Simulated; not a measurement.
This script makes an equation of state with a fit of GaSe, space group R3m with the program, Python API.

Script `run_eos.py`:
```python
# -*- coding: utf-8 -*-
'''Equation of state of GaSe.'''

import dft as az
import numpy as np
from scipy.optimize import curve_fit

VECTORS = np.array([
    [1.88709027, 1.08951207, 8.70469863],
    [-1.88709027, 1.08951207, 8.70469863],
    [0.0, -2.17902415, 8.70469863],
])
SITES = [
    ('Ga', [0.95318656, 0.95318656, 0.95318656]),
    ('Ga', [0.04646048, 0.04646048, 0.04646048]),
    ('Se', [0.24232763, 0.24232763, 0.24232763]),
    ('Se', [0.42402533, 0.42402533, 0.42402533]),
]


def build(cell):
    crystal = az.Crystal(lattice=az.Lattice.of(cell))
    for symbol, position in SITES:
        crystal = crystal.atom(symbol, position)
    return crystal

def vinet(v, e0, v0, b0, b1):
    eta = (v / v0) ** (1 / 3)
    return e0 + 2 * b0 * v0 / (b1 - 1) ** 2 * (2 - (5 + 3 * b1 * (eta - 1) - 3 * eta) * np.exp(-1.5 * (b1 - 1) * (eta - 1)))

# scale the volume, keep shape and fractions
volumes, energies = [], []
for scale in np.linspace(0.92, 1.08, 7):
    cell = VECTORS * scale ** (1 / 3)
    calc = (
        build(cell).calculation()
        .functional('PBEsol')
        .basis(34 * az.Ry)
        .occupations('fixed')
        .kpoints(6, 6, 6)  # the mesh must be finer for metals
    )
    summary = calc.run().report
    volumes.append(abs(np.linalg.det(cell)) / len(SITES))
    energies.append(summary['free_energy_ev'] / len(SITES))
    print(f'V = {volumes[-1]:8.4f} A^3/atom  F = {energies[-1]:.5f} eV/atom')

guess = (min(energies), volumes[int(np.argmin(energies))], 0.5, 4.5)
(e0, v0, b0, b1), _ = curve_fit(vinet, np.array(volumes), np.array(energies), p0=guess, maxfev=20000)
print(f'Vinet fit: V0 = {v0:.4f} A^3/atom, B0 = {160.21766 * b0:.1f} GPa, B1 = {b1:.2f}')
print('largest residual', round(1000 * float(np.abs(vinet(np.array(volumes), e0, v0, b0, b1) - energies).max()), 3), 'meV/atom')
```

From its runs, with one value withheld:

| V (Å³/atom) | F less the lowest row shown (meV/atom) |
| --- | --- |
| 24.698 | 25.31 |
| 25.414 | 8.99 |
| 26.130 | 0.93 |
| 26.845 | 0.00 |
| 27.561 | 5.20 |
| 28.277 | 15.69 |
| 28.993 | ? |

What is the missing energy at 28.993 Å³ an atom?

A third-order Birch-Murnaghan fit, E = E0 + (9 V0 B0 / 16) [(t - 1)³ B' + (t - 1)² (6 - 4t)] with t = (V0/V)^(2/3), through the 6 rows shown gives V0 = 26.585 Å³, B0 = 53.7 GPa, B' = 4.53 and E0 = -0.42 meV. At V = 28.993 Å³, t = 0.94384, and the fit extrapolates to 30.74 meV. The run gave 30.72 meV, a miss of 0.02 meV.

What to keep in mind:
- Shape and fractional positions are held along the curve, so the bulk modulus is an upper value where they are free to relax.
- For a gap this small the mesh is coarse, and bands can meet between its points.
- This cell is a computed structure, which may not be the phase found in nature.
- Hardware and time: 72 s on 1 thread of Arm Neoverse V1, with other jobs on the host, peak memory 0.45 GiB.
